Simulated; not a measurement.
## La3AlN: the effect of functional

La3AlN:

```
La Al N
1.0
     5.09752    0.00000    0.00000
     0.00000    5.09752    0.00000
     0.00000    0.00000    5.09752
La Al N
3 1 1
Direct
  0.50000 0.00000 0.50000
  0.00000 0.50000 0.50000
  0.50000 0.50000 0.00000
  0.00000 0.00000 0.00000
  0.50000 0.50000 0.50000
```

The cell comes from a database or a generator and needn't be the stable form of this composition.

Alike in all runs:

```yaml
Program: an electronic-structure code
Task: band structure
Potentials_or_basis: built-in PAW
k_mesh: 5 × 5 × 5
Occupations: fermi-dirac, width 0.05 eV
Spin: no spin polarisation
```

Problem. One run gave: pressure -4.3 GPa. Which functional did it use?
A. LDA
B. PBEsol
C. r2SCAN

Solution. A.

```tsv
functional	cutoff	pressure (GPa)
LDA	420 eV (not typed: the program's choice for these potentials)	-4.3
PBEsol	420 eV (not typed: the program's choice for these potentials)	-2.6
r2SCAN	500 eV (not typed: the program's choice for these potentials)	0.2
```

Caveats: the PAW data sets come from PBE, with cores solved anew for the run's functional, which leaves a small shift of forces and pressure; the magnetic or orbital state may not be the lowest (some runs).

Wall time of the runs with 5 atoms in the input: PBEsol band structure, 8 s; LDA band structure, 13 s; r2SCAN band structure, 17 s. They ran on 2 threads of Arm Neoverse V1. The times give a sense of scale, and aren't a controlled comparison. The hosts were shared with other jobs. The program was a development build.
